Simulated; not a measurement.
**Point defect: B on a Si site in SiC**

All numbers below come from DFT LDA, scalar-relativistic, plane waves, PAW. (420 eV cutoff, 2×2×2 k-mesh, Gaussian smearing of 0.01 eV, collinear spin in charge 0 alone)

Host crystal, relaxed:

```xyz
8
Lattice="3.0584 0.0000 0.0000 -1.5292 2.6487 0.0000 0.0000 0.0000 10.0121" Properties=species:S:1:pos:R:3 pbc="T T T"
Si    1.5292    0.8829    9.3898
Si    0.0000    1.7658    4.3837
Si    0.0000    0.0000    6.8874
Si    0.0000    0.0000    1.8813
C     1.5292    0.8829    7.5072
C     0.0000    1.7658    2.5011
C     0.0000    0.0000    5.0106
C     0.0000    0.0000    0.0045
```

Supercell of 32 atoms, rows in host cell vectors: 0 -2 0; -2 0 0; 0 0 -1. Atoms relax at the host's cell from a start displaced at random by 0.06 Å near the defect, so other minima may exist. The cell is small, so energies carry finite-size errors of tenths of an eV. The host's Kohn–Sham gap is 2.18 eV. Charged cells are corrected for image charges with the computed static dielectric tensor (mean 10.5) and aligned with the host's potential at far atoms (alignment terms reach 0.29 eV). No band-filling term is added, and the Fermi level counts from the host's valence band top.

Starting moments were lost in some runs.

Defect: B on a Si site set at (0.667, 0.333, 0.938) of the host cell. Before relaxation its nearest neighbours are 3 C at 1.87 Å, 1 C at 1.88 Å.

| charge | over the neutral state (eV) | moment (μB) | largest move (Å) | atoms near the site |
| --- | --- | --- | --- | --- |
| 0 | 0.00 | 0.00 | 0.14 | 1 C at 1.70 Å, 3 C at 1.78 Å, 3 Si at 2.99 Å |
| -1 | 0.45 | 0.00 | 0.12 | 1 C at 1.76 Å, 3 C at 1.77 Å |

Among the charges computed the stable one is 0 at the valence band top, changing to -1 at 0.45 eV. In charge 0 the cell has partly filled bands: a level of the defect may be part filled, the carrier may sit in the host's bands, or levels may cross between the k points, so transitions that involve it are doubtful. Other sites of the defect weren't tried.

Cost: 3 runs of about 11 core-minutes in all, on AMD EPYC (Zen 3) (shared hosts).